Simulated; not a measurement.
NiS under changes of volume

One of the cells (13.562 Å³/atom); the others are scaled copies at fixed shape and fractional positions:

```xyz
4
Lattice="3.4250 0.0000 0.0000 -1.7125 2.9661 0.0000 0.0000 0.0000 5.3400" Properties=species:S:1:pos:R:3 pbc="T T T"
Ni    0.0000    0.0000    2.6700
Ni    0.0000    0.0000    0.0000
S     1.7125    0.9887    4.0050
S     0.0000    1.9774    1.3350
```

| Quantity | Value |
| --- | --- |
| Program | unnamed code |
| Functional | LDA |
| Potentials or basis | built-in PAW |
| Cutoff | 420 eV (not typed: the program's choice for these potentials) |
| k mesh | 9 × 9 × 5 |
| Occupations | fermi-dirac, width 0.05 eV |
| Spin | collinear spin, ferromagnetic start |
| Starting moments | [1.0, 1.0, 0.0, 0.0] μB |

```tsv
volume (Å³/atom)	energy over the lowest point (meV/atom)	pressure (GPa)
12.749	0.00	-4.4
13.020	10.13	-7.5
13.291	?	?
13.562	44.33	-12.5
13.834	67.35	-14.6
14.105	93.68	-16.4
14.376	122.94	-18.1
```

What does the run at 13.291 Å³/atom give?

Energy over the lowest point 25.10 meV/atom; pressure -10.1 GPa.

Worked out: A Birch-Murnaghan fit of order 3 (a polynomial in V^(-2/3)) to the other rows has its minimum at 12.40 Å³/atom, just outside them, with B0 = V·E''(V) = 171 GPa and B' = 4.6 at fixed shape and positions, which overstates the stiffness. It gives 25.10 meV/atom at 13.291 Å³/atom, against the run's 25.10, and -dE/dV = -10.1 GPa, against -10.1.

Energies are extrapolated to zero smearing.

Caveats: the PAW data sets come from PBE, with cores solved anew for the run's functional, which leaves a small shift of forces and pressure; the starting moments weren't kept.

Time and hardware: 7 timed runs behind this (LDA single point; inputs of 4 atoms) needed 4.8 to 5.9 s of wall time each (median 5.3 s), on 2 threads of Arm Neoverse V1. Launch command: `dft run input.yaml --threads 2 --pin off --max-ram 5120MiB --backend cpu --events-out ev --progress --plain --runs-dir out`. The hosts were shared, so the times are rough. The program was a development build.
